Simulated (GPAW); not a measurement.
A run of GPAW 26.7.0 is set up as follows.

Contents of run.py:

```python
from ase import Atoms
from ase.dft.bandgap import bandgap
from ase.io import write
from ase.units import GPa
from gpaw import GPAW, PW

atoms = Atoms(['Pt', 'Pt', 'S', 'S'],
              cell=[[3.49446173, 0.0, 0.0],
                    [0.0, 3.49446173, 0.0],
                    [0.0, 0.0, 6.11629389]],
              scaled_positions=[[0.0, 0.5, 0.0],
                                [0.5, 0.0, 0.5],
                                [0.0, 0.0, 0.25],
                                [0.0, 0.0, 0.75]],
              pbc=True)

calc = GPAW(mode=PW(450),
            xc='LDA',
            kpts={'size': (6, 6, 4), 'gamma': True},
            occupations={'name': 'fermi-dirac', 'width': 0.05},
            nbands=39,
            maxiter=120,
            txt='gpaw.txt')
atoms.calc = calc
energy = atoms.get_potential_energy()
forces = atoms.get_forces()
stress = atoms.get_stress()
calc.write('gs.gpw')
write('result.traj', atoms)
print(f'Energy: {energy:.6f} eV')
print('Forces (eV/A):')
print(forces.round(4))
print('Stress (GPa):', (stress / GPa).round(3))
print('Fermi level:', round(calc.get_fermi_level(), 4), 'eV')
print(f'Gap: {bandgap(calc)[0]:.4f} eV, direct: {bandgap(calc, direct=True)[0]:.4f} eV')
```

Potentials or basis: the program's PAW data sets (release 1.2.1) made for this functional, pw.

Command:

```sh
$ OMP_NUM_THREADS=1 python run.py
```

**Question.** Predict the band gap on the k mesh.

**Answer.** 0.30 eV, direct.

**Question.** What does it give for the pressure?

**Answer.** -6.7 GPa.

Stress tensor (GPa, compression positive):
```
-5.96  0.00  0.00
 0.00 -5.96  0.00
 0.00  0.00 -8.23
```

Caveat: the cutoff is short for stress and forces, so pressures can be off by a GPa or more; spin-orbit coupling is left out, which moves the levels of the heavy elements. A k mesh can miss the band edges.

Cost: the LDA single point behind this (4 atoms in its input) took 49 s on one thread of Arm Neoverse V2. The host was shared with other jobs, which can slow a run.
